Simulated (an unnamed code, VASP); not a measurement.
# CsI in VASP and in the unnamed code

File INCAR:

```
SYSTEM = CsI
ALGO = Normal ; EDIFF = 1E-7
ENCUT = 520 ; GGA = PE
ISIF = 2 ; ISMEAR = -1
LASPH = .TRUE. ; LCHARG = .FALSE.
LREAL = .FALSE. ; LWAVE = .FALSE.
NBANDS = 15 ; NELM = 60
PREC = Accurate ; SIGMA = 0.05
```

KPOINTS

```
k-points
0
G
  6 6 6
  0 0 0
```

Contents of POSCAR:

```
CsI
1.0
    4.4734758827      0.0000000000      0.0000000000
    0.0000000000      4.4734758827      0.0000000000
    0.0000000000      0.0000000000      4.4734758827
Cs I
1 1
Direct
    0.0000000000      0.0000000000      0.0000000000
    0.5000000000      0.5000000000      0.5000000000
```

File input.yaml:

```yaml
crystal:
  lattice:
    - [4.4734758827, 0.0, 0.0]
    - [0.0, 4.4734758827, 0.0]
    - [0.0, 0.0, 4.4734758827]
  atoms:
    - { symbol: Cs, position: [0.0, 0.0, 0.0] }
    - { symbol: I, position: [0.5, 0.5, 0.5] }
hamiltonian:
  xc: pbe
  pseudopotentials: { kind: nc }
kpoints:
  mp_grid: { grid: [6, 6, 6] }
scf:
  occupations: { method: fermi_dirac, width: 0.05 }
output:
  forces: true
  stress: true
  eigenvalues: true
  write_density: true
  write_potential: true
  elf: true
  volumetric_format: npy
```

Change from the starting cell: volume scaled by 0.94.

Alike in both runs: task single point; functional PBE; k mesh 6 × 6 × 6; occupations fermi-dirac, width 0.05 eV; no spin polarisation.

|  | VASP | unnamed code |
| --- | --- | --- |
| version | VASP 6.6.1 | unnamed code |
| potentials or method | VASP PAW PBE potentials, release 64 (Cs_sv, I) | unnamed-code NC |
| plane-wave cutoff (eV) | 520 | 952 |
| valence electrons in the cell | 16 | 16 |

```csv
,VASP,unnamed code,unnamed code less VASP
gap on the k mesh at the Fermi level (eV),4.08,4.10,+0.019
least direct gap on the mesh (eV),4.15,4.17,+0.014
pressure (GPa),1.8,1.7,-0.05
```

Caveats: spin-orbit coupling is left out, which moves the levels of the heavy elements. A k mesh can miss the band edges.

Time and hardware:

|  | VASP | unnamed code |
| --- | --- | --- |
| wall time | not given | 3.1 s |
| run on | 1 core | 2 threads |
| processor | Intel Xeon Platinum 8488C (Sapphire Rapids) | Arm Neoverse V2 |
| launch command | `mpirun -np 1 vasp_std > vasp.out` | `dft run input.yaml --threads 2 --pin off --max-ram 5120MiB --backend cpu --events-out ev --progress --plain --runs-dir out` |

Each time is that of a single run on a shared host, so it is rough. A run may also have computed things that aren't shown. The unnamed code was a development build. These times show the scale of the cost.
